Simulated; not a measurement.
TiClO, 6 atoms in the cell. It takes space group Pmmn (No. 59, orthorhombic). The conventional cell has a = 3.380 Å, b = 3.790 Å, c = 8.030 Å, α = 90.00°, β = 90.00°, γ = 90.00°. Around Ti (site symmetry mm2) lie 2 O at 1.95 Å. Cl (site symmetry mm2) has 2 Ti at 2.32 Å as nearest neighbours. Around O (site symmetry mm2) lie 2 Ti at 1.95 Å. 

```yaml
Program: an electronic-structure code
Task: relaxation of cell and atoms
Functional: PBE
Potentials_or_basis: built-in PAW
Cutoff: "420 eV (not typed: the program's choice for these potentials)"
k_mesh: 6 × 5 × 3
Occupations: fermi-dirac, width 0.05 eV
Spin: no spin polarisation
Hubbard_terms: Ti d U = 2 eV
Hubbard_projectors: ortho-atomic (the default)
Double_counting: fll (the default)
```

Potentials or basis: built-in PAW.

The run is started by

```console
$ dft run input.yaml --threads 2 --pin off --max-ram 5632MiB --backend cpu --events-out ev --progress --plain --runs-dir out
```

Hardware: 2 threads of Arm Neoverse V1 (shared host).

Problem. How long does it take, and how much memory?

Solution. Run time: 64 s on 2 threads of Arm Neoverse V1, on a shared host, peak memory 0.48 GiB. Counts: scf iterations 130, plane waves 2189, k points 24, bands 31, ion steps 17.
